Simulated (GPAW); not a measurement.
NbB2:

```
Nb B
1.0
     3.08600    0.00000    0.00000
    -1.54300    2.67255    0.00000
     0.00000    0.00000    3.30600
Nb B
1 2
Direct
  0.00000 0.00000 0.00000
  0.66667 0.33333 0.50000
  0.33333 0.66667 0.50000
```

Base run:

* Program: GPAW 26.7.0
* Functional: LDA
* Potentials or basis: PAW data sets generated in the run's folder for this functional
* Cutoff: 800 eV
* Basis: pw
* k mesh: 10 × 10 × 8
* Occupations: fermi-dirac, width 0.05 eV
* Spin: no spin polarisation

Its results: pressure -6.7 GPa.

Task: After a change of settings the same cell gave: pressure -0.7 GPa. Which change was it?
A. functional from LDA to BLYP
B. potentials or basis from PAW data sets generated in the run's folder for this functional to JTH PAW 2.0, LDA
C. potentials or basis from PAW data sets generated in the run's folder for this functional to the program's PAW data sets (release 1.2.1) made for this functional
D. functional from LDA to PBEsol; occupations from fermi-dirac, width 0.05 eV to gaussian, width 0.1 eV

Result: D.

Not every run made on this cell is shown here.

Timing: 6 timed runs behind this (inputs of 3 atoms) took 36 to 88 s of wall time each (median 82 s), on one thread of various Arm Neoverse and Intel Xeon processors. The hosts were shared, so the times are rough.
